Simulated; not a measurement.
A 2-atom cell of SnS started from a crystallographic database: a single-point calculation in a plane-wave code (LDA). Cell and atoms come from a relaxation with r2SCAN+rVV10.

input.yaml:
```yaml
crystal:
  lattice:
    - [0.0, 2.888428336, 2.888428336]
    - [2.888428336, 0.0, 2.888428336]
    - [2.888428336, 2.888428336, 0.0]
  atoms:
    - { symbol: Sn, position: [0.5, 0.5, 0.5] }
    - { symbol: S, position: [0.0, 0.0, 0.0] }
kpoints:
  mp_grid: { grid: [8, 8, 8] }
  band_path:
    path:
      - [0.0, 0.0, 0.0]
      - [0.5, 0.0, 0.5]
      - [0.625, 0.25, 0.625]
      - [0.375, 0.375, 0.75]
      - [0.5, 0.5, 0.5]
      - [0.5, 0.25, 0.75]
      - [-0.061198, -0.053223, 0.47819]
      - [-0.0625, -0.0507, 0.477214]
      - [0.5, 0.475, 0.525]
    npoints: 1
hamiltonian:
  xc: lda
scf:
  occupations: { method: fixed }
  n_extra_bands: 4
output:
  forces: true
  stress: true
  eigenvalues: true
```

Run as `dft run input.yaml --threads 2 --pin off --max-ram 2211MiB --backend cpu --events-out ev --progress --plain --runs-dir out`.

Main lines of the log:
```
Pseudopotential: Sn, paw, valence charge 14, recommended cutoff 420 eV (normal)
Pseudopotential: S, paw, valence charge 6, recommended cutoff 420 eV (normal)
Functional definition: SPW92
Crystal: 2 atoms, lattice volume = 48.196 Å³
Basis set: ecut = 420 eV, 941 PW (Γ)
Bands: 14, of which v1, the nominal top of the filled ones, is band 10 counted from 1 (9 counted from 0)
Symmetry: 48 space group operations
Space group: Fm-3m (ITA 225)
k-points: 29 of 512
SCF converged after 6 iterations
Free energy (F): -6749.936398 eV
Fermi energy:    8.422790 eV
--- Per-component energies (eV) ---
  E_band       = -102.839656
  E_kinetic    = 292.383139
  E_local      = -1053.570254
  E_nonlocal   = 1.051220
  E_hartree    = 599.108884
  E_xc         = -475.995954
  E_vxc        = -186.885209
  E_paw        = -4559.623395
  E_vpaw       = -354.034441
  E_ewald      = -1553.868135
  E_core_change = 0.578096
--- Stress (GPa, compression-positive) ---
       -2.739080       0.000000       0.000000
        0.000000      -2.739080       0.000000
        0.000000       0.000000      -2.739080
  P = ⅓ Tr σ = -2.7391 GPa (-27.391 kbar)
```

The file bands.tsv (bands near the Fermi energy, numbered from 0, rounded):
```tsv
# k_distance	band_5	band_6	band_7	band_8	band_9	band_10	band_11	band_12	band_13
# fermi_ev = 8.422790
# [0, 0, 0] at k_distance = 0.000000
# [0.5, 0, 0.5] at k_distance = 1.087648
# [0.625, 0.25, 0.625] at k_distance = 1.472189
# [0.375, 0.375, 0.75] at k_distance = 2.138235
# [0.5, 0.5, 0.5] at k_distance = 2.804280
# [0.5, 0.25, 0.75] at k_distance = 3.573363
# [-0.061198, -0.053223, 0.47819] at k_distance = 4.438061
# [-0.0625, -0.0507, 0.477214] at k_distance = 4.444587
# [0.5, 0.475, 0.525] at k_distance = 5.579987
# levels_relative_to = fermi_ev
0.000	-13.952	-4.794	-2.492	-2.492	-2.492	4.855	4.855	4.855	5.990
1.088	-12.419	-5.896	-5.853	-3.921	-3.921	3.010	5.523	5.523	5.612
1.472	-12.421	-7.134	-5.418	-3.438	-2.538	3.148	3.766	5.015	5.664
2.138	-12.421	-7.134	-5.418	-3.438	-2.538	3.148	3.766	5.015	5.664
2.804	-12.776	-8.315	-2.259	-2.259	0.000	0.735	1.449	1.449	8.344
3.573	-12.379	-7.000	-5.039	-5.039	-0.958	1.769	4.489	4.489	7.710
4.438	-12.765	-8.273	-2.530	-2.303	0.218	0.250	1.528	2.051	8.200
4.445	-12.764	-8.274	-2.526	-2.306	0.218	0.249	1.532	2.045	8.203
5.580	-12.767	-8.296	-2.405	-2.297	0.134	0.396	1.509	1.828	8.267
```
In order the rows are Γ, X, U, K, L, W, (-0.061, -0.053, 0.478), (-0.062, -0.051, 0.477), L–W (0.10).

LDA gives an indirect gap of 0.030 eV, from k = (-0.061, -0.053, 0.478) to k = (-0.062, -0.051, 0.477); the least direct gap is 0.031 eV at k = (-0.062, -0.051, 0.477). (So small a gap could close between the points sampled.) Least and direct gap differ so little that the kind isn't settled. The gap is the least over the mesh and the extra points. The mean pressure is -2.74 GPa (compression positive), so LDA would shrink the cell's volume.

Calculated for a static, non-magnetic cell.

No spin-orbit coupling is included; it can move band edges with weight on the heavy atoms by tenths of an eV.

Run times: 4 timed runs behind this (inputs of 2 atoms) took 0.79 to 9.5 s of wall time each, on 2 threads (processor not recorded). Among them: LDA single point, 0.79 s; r2SCAN+rVV10 relaxation, 9.5 s. This isn't a like-for-like benchmark. The program was a development build.
